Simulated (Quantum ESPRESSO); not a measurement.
# NbB2 (P6/mmm) in Quantum ESPRESSO: further runs, part 2 of 2

Quantum ESPRESSO 7.5.

## 3. Projected density of states, PBE+rVV10, collinear spin, random start

pw.in reads:

```
&CONTROL
  calculation = 'scf'
  prefix = 'pwscf'
  outdir = './tmp'
  pseudo_dir = './pseudo'
  tprnfor = .true.
  tstress = .true.
  disk_io = 'low'
/
&SYSTEM
  ibrav = 0
  A = 3.086
  nat = 3
  ntyp = 2
  ecutwfc = 82
  nbnd = 19
  input_dft = 'sla+pw+pbx+pbc+vv10'
  occupations = 'smearing'
  smearing = 'gaussian'
  degauss = 0.00734986
  nspin = 2
  starting_magnetization(1) = -0.0262
  starting_magnetization(2) = 0
  tot_magnetization = 0.2
/
&ELECTRONS
  conv_thr = 6d-10
  electron_maxstep = 120
  mixing_beta = 0.3
/
ATOMIC_SPECIES
Nb    92.9064 Nb.upf
B     10.8100 B.upf
CELL_PARAMETERS alat
   1.0000000000    0.0000000000    0.0000000000
  -0.5000000000    0.8660254038    0.0000000000
   0.0000000000    0.0000000000    1.0712896954
ATOMIC_POSITIONS alat
Nb     0.0000000000    0.0000000000    0.0000000000
B      0.5000000000    0.2886751346    0.5356448477
B     -0.0000000001    0.5773502692    0.5356448477
K_POINTS automatic
6 6 4 0 0 0
```

nscf.in reads:

```
&CONTROL
  calculation = 'nscf'
  prefix = 'pwscf'
  outdir = './tmp'
  pseudo_dir = './pseudo'
  disk_io = 'low'
/
&SYSTEM
  ibrav = 0
  A = 3.086
  nat = 3
  ntyp = 2
  ecutwfc = 82
  nbnd = 19
  input_dft = 'sla+pw+pbx+pbc+vv10'
  occupations = 'tetrahedra_opt'
  nspin = 2
  starting_magnetization(1) = -0.0262
  starting_magnetization(2) = 0
/
&ELECTRONS
  conv_thr = 1d-08
  electron_maxstep = 120
  mixing_beta = 0.3
/
ATOMIC_SPECIES
Nb    92.9064 Nb.upf
B     10.8100 B.upf
CELL_PARAMETERS alat
   1.0000000000    0.0000000000    0.0000000000
  -0.5000000000    0.8660254038    0.0000000000
   0.0000000000    0.0000000000    1.0712896954
ATOMIC_POSITIONS alat
Nb     0.0000000000    0.0000000000    0.0000000000
B      0.5000000000    0.2886751346    0.5356448477
B     -0.0000000001    0.5773502692    0.5356448477
K_POINTS automatic
9 9 6 0 0 0
```

projwfc.in reads:

```
&PROJWFC
  prefix = 'pwscf'
  outdir = './tmp'
  filpdos = 'p'
  Emin = -15
  Emax = 10
  DeltaE = 0.05
/
```

Potentials or basis: PseudoDojo 0.4.1 SR PBE standard.

Launch:

```
> OMP_NUM_THREADS=1 pw.x -in pw.in > pw.out
> OMP_NUM_THREADS=1 pw.x -in nscf.in > nscf.out
> OMP_NUM_THREADS=1 projwfc.x -in projwfc.in > projwfc.out
```

pw.out:

```text
This program is part of the open-source Quantum ESPRESSO suite
     for quantum simulation of materials; please cite
         "P. Giannozzi et al., J. Phys.:Condens. Matter 21 395502 (2009);
         "P. Giannozzi et al., J. Phys.:Condens. Matter 29 465901 (2017);
         "P. Giannozzi et al., J. Chem. Phys. 152 154105 (2020);
     in publications or presentations arising from this work. More details at

     IMPORTANT: XC functional enforced from input :
     Exchange-correlation= SLA+PW+PBX+PBC+VV10
                           (   1   4   3   4  26   0   0)
     Any further DFT definition will be discarded
     Please, verify this is what you really want

     Message from routine setup:
     using ibrav=0 with symmetry is DISCOURAGED, use correct ibrav instead

     G-vector sticks info
     --------------------
     sticks:   dense  smooth     PW     G-vecs:    dense   smooth      PW
     Sum         769     769    235                18409    18409    3085

     Using Slab Decomposition

     bravais-lattice index     =            0
     lattice parameter (alat)  =       5.8317  a.u.
     unit-cell volume          =     184.0017 (a.u.)^3
     number of atoms/cell      =            3
     number of atomic types    =            2
     number of electrons       =        19.00 (up:   9.60, down:   9.40)
     number of Kohn-Sham states=           19
     kinetic-energy cutoff     =      82.0000  Ry
     charge density cutoff     =     328.0000  Ry
     scf convergence threshold =      6.0E-10
     mixing beta               =       0.3000
     number of iterations used =            8  plain     mixing
     Exchange-correlation= SLA+PW+PBX+PBC+VV10
[... 341 lines left out ...]
    28.0384  29.7194  35.6844

 ------ SPIN DOWN ----------

          k = 0.0000 0.0000 0.0000 (  2293 PWs)   bands (ev):

   -36.7805 -12.9926 -12.5149 -12.5149   4.4984  14.5385  14.5385  14.5793
    15.6881  20.1968  20.1968  22.0739  22.0739  23.2431  23.2431  23.3411
    26.5727  28.0084  34.6876
[... 57 lines left out ...]
   -36.6741 -13.2668 -13.0212 -12.6754   8.1216   9.2091  13.3805  14.2428
    14.6555  19.4024  21.4936  21.7450  23.4841  24.4420  26.6475  29.5759
    31.1245  32.2077  32.2789

          k = 0.0000-0.5774-0.4667 (  2304 PWs)   bands (ev):

   -36.6628 -13.2350 -13.1821 -12.6542   7.4432  10.6554  12.5701  13.0269
    15.4677  21.1219  21.9422  22.5155  24.0180  24.0658  25.4609  29.3518
    31.1595  31.4243  33.1399

          k = 0.1667 0.2887 0.0000 (  2307 PWs)   bands (ev):
[... 49 lines left out ...]
   -36.6510 -13.1583 -13.0080 -13.0080   8.6341   8.6341  12.6551  14.5459
    14.5459  21.2069  23.6061  23.6061  24.0661  24.0661  24.7830  28.0993
    28.0993  29.8115  35.7490

     the spin up/dw Fermi energies are    19.1699   18.7772 ev

!    total energy              =    -136.41957500 Ry
     estimated scf accuracy    <          2.5E-10 Ry
     smearing contrib. (-TS)   =      -0.00043051 Ry
     internal energy E=F+TS    =    -136.41914449 Ry

     The total energy is F=E-TS. E is the sum of the following terms:
     one-electron contribution =      -6.21380363 Ry
     hartree contribution      =      15.60062459 Ry
     xc contribution           =     -31.19173733 Ry
     ewald contribution        =    -114.61422812 Ry

     total magnetization       =     0.20 Bohr mag/cell
     absolute magnetization    =     0.20 Bohr mag/cell

     convergence has been achieved in  11 iterations

     Forces acting on atoms (cartesian axes, Ry/au):

     atom    1 type  1   force =     0.00000000    0.00000000    0.00000000
     atom    2 type  2   force =    -0.00000000   -0.00000000   -0.00000000
     atom    3 type  2   force =     0.00000000    0.00000000   -0.00000000

     Total force =     0.000000     Total SCF correction =     0.000000

     Computing stress (Cartesian axis) and pressure

          total   stress  (Ry/bohr**3)                   (kbar)     P=       38.98
   0.00021800  -0.00000000   0.00000000           32.07       -0.00        0.00
  -0.00000000   0.00021800   0.00000000           -0.00       32.07        0.00
   0.00000000   0.00000000   0.00035894            0.00        0.00       52.80

=------------------------------------------------------------------------------=
   JOB DONE.
=------------------------------------------------------------------------------=
```

nscf.out:

```text
This program is part of the open-source Quantum ESPRESSO suite
     for quantum simulation of materials; please cite
         "P. Giannozzi et al., J. Phys.:Condens. Matter 21 395502 (2009);
         "P. Giannozzi et al., J. Phys.:Condens. Matter 29 465901 (2017);
         "P. Giannozzi et al., J. Chem. Phys. 152 154105 (2020);
     in publications or presentations arising from this work. More details at

[... 741 lines left out ...]
    28.0993  29.8115  34.9891

     the spin up/dw Fermi energies are    19.6464   17.3707 ev
     (compare with:    19.1699   18.7772 eV, computed in scf)

=------------------------------------------------------------------------------=
   JOB DONE.
=------------------------------------------------------------------------------=
```

projwfc.out:

```text
This program is part of the open-source Quantum ESPRESSO suite
     for quantum simulation of materials; please cite
         "P. Giannozzi et al., J. Phys.:Condens. Matter 21 395502 (2009);
         "P. Giannozzi et al., J. Phys.:Condens. Matter 29 465901 (2017);
         "P. Giannozzi et al., J. Chem. Phys. 152 154105 (2020);
[... 87 lines left out ...]
                 polarization =   0.1213, s =  0.0092, p =  0.1121, d =  0.0000,
     Spilling Parameter:   0.0022

=------------------------------------------------------------------------------=
   JOB DONE.
=------------------------------------------------------------------------------=
```

What came out:

```
Free energy                                           : -1856.0829 eV
Pressure                                              : 3.9 GPa
Net moment                                            : 0.20 μB per cell
Absolute moment                                       : 0.20 μB per cell
Site moments                                          : Nb +0.08; B +0.02 μB
Valence electrons inside the program's atomic spheres : Nb 9.78; B 1.44
Loewdin charges                                       : Nb +0.63; B -0.29 e
```

Stress tensor (GPa, compression positive):
```
3.21 0.00 0.00
0.00 3.21 0.00
0.00 0.00 5.28
```

Caveat: the k mesh is coarse (spacing up to 0.48 Å⁻¹), so the values aren't converged; rVV10's parameter b was fitted to another functional; the total moment is fixed, so each spin has its own Fermi level.
